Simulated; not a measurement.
# SrCu4As2: one cell, many SCF starts, part 2 of 2

Is SrCu4As2 magnetic at this level, in which order, and do all starts find it? Single-point runs from several starts follow. The cell (7 atoms) is SrCu₄As₂ in its deposited structure (space group R-3m). Source: COD entry 1521016, which need not be the ambient phase.

DFT PBE+U, PAW, plane waves, scalar-relativistic; U − J = 3.7 eV on Cu d. The steps go on from the part before.

## 9. Opposed moments +-+-, plain SCF

input.yaml reads:

```yaml
crystal:
  lattice:
    - [2.10149897, 1.21330099, 7.81733]
    - [-2.10149897, 1.21330099, 7.81733]
    - [0.0, -2.42660199, 7.81733]
  atoms:
    - { symbol: Sr, position: [0.0, 0.0, 0.0] }
    - { symbol: As, position: [0.2474, 0.2474, 0.2474] }
    - { symbol: As, position: [0.7526, 0.7526, 0.7526] }
    - { symbol: Cu, position: [0.1434, 0.1434, 0.1434], spin: 1.0 }
    - { symbol: Cu, position: [0.8566, 0.8566, 0.8566], spin: -1.0 }
    - { symbol: Cu, position: [0.4385, 0.4385, 0.4385], spin: 1.0 }
    - { symbol: Cu, position: [0.5615, 0.5615, 0.5615], spin: -1.0 }
magnetization:
  spin_polarized: true
hamiltonian:
  xc: pbe
  pseudopotentials: { kind: paw }
  hubbard: { sites: [{ species: Cu, l: d, u_eff: 3.7 }] }
basis:
  ecutwfc: 420
kpoints:
  mp_grid: { grid: [5, 5, 5] }
scf:
  occupations: { method: fermi_dirac, width: 0.03 }
  lower_state_search: "off"
output:
  forces: true
  stress: true
```

Log, cut to the lines that bear on the results:

```text
[... 29 lines as in an earlier run ...]
Starting moments: Σ|m| = 4 μB on 4 of 7 sites
Starting magnetic order: antiferromagnet; an inversion exchanges its spin sublattices: spin-degenerate at every k-point
[... 2 lines as in an earlier run ...]
SCF iter   1: F=—  HF=-39771.902707 eV  |F-HF|=—  |Δ(HF+E_count)|=         —  Δρ=1.73e-1 (↑1.73e-1 ↓1.73e-1)  dr2=1.86e2  dr2_m=1.36e0  M=-0.000 μB ∫|m|=2.478 μB  β_m=0.30  ethr=3.10e-3  ⟨swp⟩=6.7  Hψ=12025  notcnv=0  defer=42
[...]
[... 1 line as in an earlier run ...]
[...]
[... 1 line as in an earlier run ...]
[...]
spin-set hold released at iteration 6 (site moments contracting): the magnetisation degrees of freedom join the quasi-Newton model from the next iteration; the mixer history was flushed
[...]
SCF iter  17: F=-39758.286948 eV  HF=-39758.286948 eV  |F-HF|=3.65e-8  |Δ(HF+E_count)|=   7.23e-9  Δρ=3.05e-6 (↑2.85e-6 ↓3.05e-6)  dr2=2.61e-8  dr2_m=3.56e-11  M=-0.000 μB ∫|m|=0.000 μB  ethr=5.52e-12  ⟨swp⟩=1.5  Hψ=7616  notcnv=0
WARN: the starting moments were not kept: the SCF closed with an absolute magnetisation of 1.3e-5 μB, where they sum to 4 μB in size (4 sites). That is at most 0.1 of that sum. Measured as dr2_m measures the in/out step, that magnetisation stands 1.3e-11 eV from none, at or under the [...]
[... 1 line as in an earlier run ...]
[...]
SCF converged after 17 iterations
Magnetization: -0.0000 μB (58.0000 up, 58.0000 down)
Absolute magnetization: 0.0000 μB (∫|ρ↑−ρ↓|, with the PAW one-centre terms)
Spin contamination: 0.0000 ħ² per cell (⟨S²⟩ above its minimum at these occupations)
[...]
Free energy (F): -39758.286948 eV
[...]
E sigma→0 (E₀):  -39758.285841 eV
Entropy (-TS):   -0.002213 eV (-0.316 meV/atom)
Fermi energy:    13.021793 eV
[... 31 lines left out: energy terms, forces, stress ...]
Occupation matrices written to <dir>
```

Wall time 21 s (2 threads of an x86-64 CPU, shared host); peak memory 0.68 GiB.

The run ends in the same state as step 2 (non-magnetic); it took 17 iterations.

## 10. A moment on one site alone, plain SCF

Edit input.yaml of step 9 so:

```diff
@@ -10,5 +10,5 @@
     - { symbol: Cu, position: [0.1434, 0.1434, 0.1434], spin: 1.0 }
-    - { symbol: Cu, position: [0.8566, 0.8566, 0.8566], spin: -1.0 }
-    - { symbol: Cu, position: [0.4385, 0.4385, 0.4385], spin: 1.0 }
-    - { symbol: Cu, position: [0.5615, 0.5615, 0.5615], spin: -1.0 }
+    - { symbol: Cu, position: [0.8566, 0.8566, 0.8566] }
+    - { symbol: Cu, position: [0.4385, 0.4385, 0.4385] }
+    - { symbol: Cu, position: [0.5615, 0.5615, 0.5615] }
 magnetization:
```

Log, cut to the lines that bear on the results:

```text
[... 19 lines as in an earlier run ...]
Magnetic group: BNS 160.65 (UNI 1295), of the structure as read, at distance tolerance 4.9e-5 Å
[... 9 lines as in an earlier run ...]
Starting moments: Σ|m| = 1 μB on 1 of 7 sites
[... 2 lines as in an earlier run ...]
SCF iter   1: F=—  HF=-39771.877558 eV  |F-HF|=—  |Δ(HF+E_count)|=         —  Δρ=1.70e-1 (↑1.57e-1 ↓1.70e-1)  dr2=1.74e2  dr2_m=5.39e-2  M=1.169 μB ∫|m|=1.293 μB  β_m=1.00  ethr=3.10e-3  ⟨swp⟩=7.1  Hψ=11996  notcnv=0  defer=3
[...]
[... 1 line as in an earlier run ...]
[...]
spin-set hold released at iteration 5 (site moments contracting): the magnetisation degrees of freedom join the quasi-Newton model from the next iteration; the mixer history was flushed
[...]
SCF iter  21: F=-39758.286948 eV  HF=-39758.286948 eV  |F-HF|=1.56e-9  |Δ(HF+E_count)|=   1.87e-9  Δρ=6.95e-7 (↑6.57e-7 ↓6.95e-7)  dr2=2.08e-9  dr2_m=1.26e-11  M=-0.000 μB ∫|m|=0.000 μB  ethr=1.21e-11  ⟨swp⟩=2.0  Hψ=6914  notcnv=0
WARN: the starting moments were not kept: the SCF closed with an absolute magnetisation of 4.1e-6 μB, where they sum to 1 μB in size (1 site). That is at most 0.1 of that sum. Measured as dr2_m measures the in/out step, that magnetisation stands 2.5e-12 eV from none, at or under the [...]
[... 1 line as in an earlier run ...]
[...]
SCF converged after 21 iterations
Magnetization: -0.0000 μB (58.0000 up, 58.0000 down)
Absolute magnetization: 0.0000 μB (∫|ρ↑−ρ↓|, with the PAW one-centre terms)
Spin contamination: 0.0000 ħ² per cell (⟨S²⟩ above its minimum at these occupations)
[...]
Free energy (F): -39758.286948 eV
[...]
E sigma→0 (E₀):  -39758.285841 eV
Entropy (-TS):   -0.002213 eV (-0.316 meV/atom)
Fermi energy:    13.021792 eV
[... 31 lines left out: energy terms, forces, stress ...]
Occupation matrices written to <dir>
```

It took 25 s on 2 threads of an x86-64 CPU, shared host; peak memory 0.67 GiB.

This is the state of step 2 again (non-magnetic), after 21 iterations.

## 11. Parallel moments, spin not held back in the first iterations, no switch to direct minimisation

Edit input.yaml of step 10 so:

```diff
@@ -10,5 +10,5 @@
     - { symbol: Cu, position: [0.1434, 0.1434, 0.1434], spin: 1.0 }
-    - { symbol: Cu, position: [0.8566, 0.8566, 0.8566] }
-    - { symbol: Cu, position: [0.4385, 0.4385, 0.4385] }
-    - { symbol: Cu, position: [0.5615, 0.5615, 0.5615] }
+    - { symbol: Cu, position: [0.8566, 0.8566, 0.8566], spin: 1.0 }
+    - { symbol: Cu, position: [0.4385, 0.4385, 0.4385], spin: 1.0 }
+    - { symbol: Cu, position: [0.5615, 0.5615, 0.5615], spin: 1.0 }
 magnetization:
@@ -26,2 +26,4 @@
   lower_state_search: "off"
+  algorithm: density_mixing
+  mixing: { spin_hold: "off" }
 output:
```

Log, cut to the lines that bear on the results:

```text
[... 29 lines as in an earlier run ...]
Starting moments: Σ|m| = 4 μB on 4 of 7 sites
[... 2 lines as in an earlier run ...]
SCF iter   1: F=—  HF=-39772.039911 eV  |F-HF|=—  |Δ(HF+E_count)|=         —  Δρ=1.96e-1 (↑1.96e-1 ↓1.47e-1)  dr2=1.88e2  dr2_m=1.22e0  M=2.151 μB ∫|m|=2.687 μB  β_m=0.30  ethr=3.10e-3  ⟨swp⟩=7.4  Hψ=12150  notcnv=0  defer=6
[...]
[... 1 line as in an earlier run ...]
[...]
SCF iter  17: F=-39758.286948 eV  HF=-39758.286948 eV  |F-HF|=7.81e-9  |Δ(HF+E_count)|=   9.62e-9  Δρ=1.24e-6 (↑1.21e-6 ↓1.24e-6)  dr2=1.06e-8  dr2_m=3.24e-12  M=-0.000 μB ∫|m|=0.000 μB  ethr=3.90e-11  ⟨swp⟩=2.0  Hψ=7584  notcnv=0
WARN: the starting moments were not kept: the SCF closed with an absolute magnetisation of 6.5e-6 μB, where they sum to 4 μB in size (4 sites). That is at most 0.1 of that sum. Measured as dr2_m measures the in/out step, that magnetisation stands 1.9e-12 eV from none, at or under the [...]
[... 1 line as in an earlier run ...]
[...]
SCF converged after 17 iterations
an eigenvalue changed by more than its tolerance at an iteration that met the thresholds in force, so the SCF went on 1 time: the last check found none over its tolerance
Magnetization: -0.0000 μB (58.0000 up, 58.0000 down)
Absolute magnetization: 0.0000 μB (∫|ρ↑−ρ↓|, with the PAW one-centre terms)
Spin contamination: 0.0000 ħ² per cell (⟨S²⟩ above its minimum at these occupations)
[...]
Free energy (F): -39758.286948 eV
[...]
E sigma→0 (E₀):  -39758.285841 eV
Entropy (-TS):   -0.002213 eV (-0.316 meV/atom)
Fermi energy:    13.021790 eV
[... 31 lines left out: energy terms, forces, stress ...]
Occupation matrices written to <dir>
```

Wall time 19 s (2 threads of an x86-64 CPU, shared host); peak memory 0.73 GiB.

The run ends in the same state as step 2 (non-magnetic); it took 17 iterations.

## 12. Comparing the starts

```
step  iterations  state  moments of Cu4 Cu5 Cu6 Cu7 (μB)  total (μB)  gap (eV)  pressure (GPa)  above lowest (meV/atom)
   2          18      1              0.00 0.00 0.00 0.00        0.00      none             1.8                      0.0
   3          18      1              0.00 0.00 0.00 0.00        0.00      none             1.8                      0.0
   4          13      1              0.00 0.00 0.00 0.00        0.00      none             1.8                      0.0
   5          16      1              0.00 0.00 0.00 0.00        0.00      none             1.8                      0.0
   6          17      1              0.00 0.00 0.00 0.00        0.00      none             1.8                      0.0
   7          18      1              0.00 0.00 0.00 0.00        0.00      none             1.8                      0.0
   8          16      1              0.00 0.00 0.00 0.00        0.00      none             1.8                      0.0
   9          17      1              0.00 0.00 0.00 0.00        0.00      none             1.8                      0.0
  10          21      1              0.00 0.00 0.00 0.00        0.00      none             1.8                      0.0
  11          17      1              0.00 0.00 0.00 0.00        0.00      none             1.8                      0.0
```

States are numbered from the lowest. Starts by step: 2 parallel moments, plain SCF; 3 opposed moments +--+, plain SCF; 4 no spin polarisation; 5 spin on, no moments given (the program may seed its own), plain SCF; 6 opposed moments ++--, plain SCF; 7 parallel moments scaled by 0.2, plain SCF; 8 moments +-+- scaled by 0.5, plain SCF; 9 opposed moments +-+-, plain SCF; 10 a moment on one site alone, plain SCF; 11 parallel moments, spin not held back in the first iterations, no switch to direct minimisation.

The 10 runs of this session took 3 min in all, from 5.7 s to 33 s each.

Decimal logarithm of the largest residual (eV) by iteration, counted through all cycles of a run (7 of the 10 runs):

```
iteration  step 2  step 3  step 4  step 5  step 6  step 7  step 8
        1     2.3     2.3     1.7     1.7     2.3     2.2     2.2
        2     1.1     1.1     0.9     1.0     1.1     1.1     1.1
        3     1.1     0.9     0.5     0.7     1.1     1.1     0.9
        4     0.5     0.2    -0.3    -0.1     0.5     0.3     0.0
        5     0.0     0.0    -0.6    -0.4     0.0    -0.1    -0.6
        6     0.2    -0.2    -1.5    -0.8     0.1     0.3    -0.2
        7    -0.5    -0.5    -2.9    -0.7    -0.5    -0.3    -1.0
        9    -1.8    -2.3    -4.5    -2.6    -1.9    -1.4    -2.5
       10    -2.0    -2.3    -5.0    -2.7    -1.8    -2.2    -2.1
       12    -3.5    -3.7    -6.9    -3.4    -3.7    -3.0    -4.7
       13    -4.0    -4.8    -7.7    -5.0    -4.2    -4.0    -5.4
       15    -6.1    -7.0       -    -6.4    -6.2    -6.0    -7.5
       16    -6.5    -7.5       -    -7.2    -6.7    -5.9    -7.9
       18    -8.7    -8.4       -       -       -    -7.5       -
```

## 13. What came out

The summary covers parts 1 to 2.

| quantity | value |
| --- | --- |
| distinct states | 1 from 10 converged runs |
| lowest state from plain starts | non-magnetic |
| total moment | 0.00 μB per cell |
| gap on the k-mesh | none |
| pressure | 1.8 GPa |
| largest force | 0.351 eV/Å |

**Reading.** 10 runs converged, all to one state. Spin polarisation gains nothing here: every starting moment dies out. A lower state than any found can't be excluded.
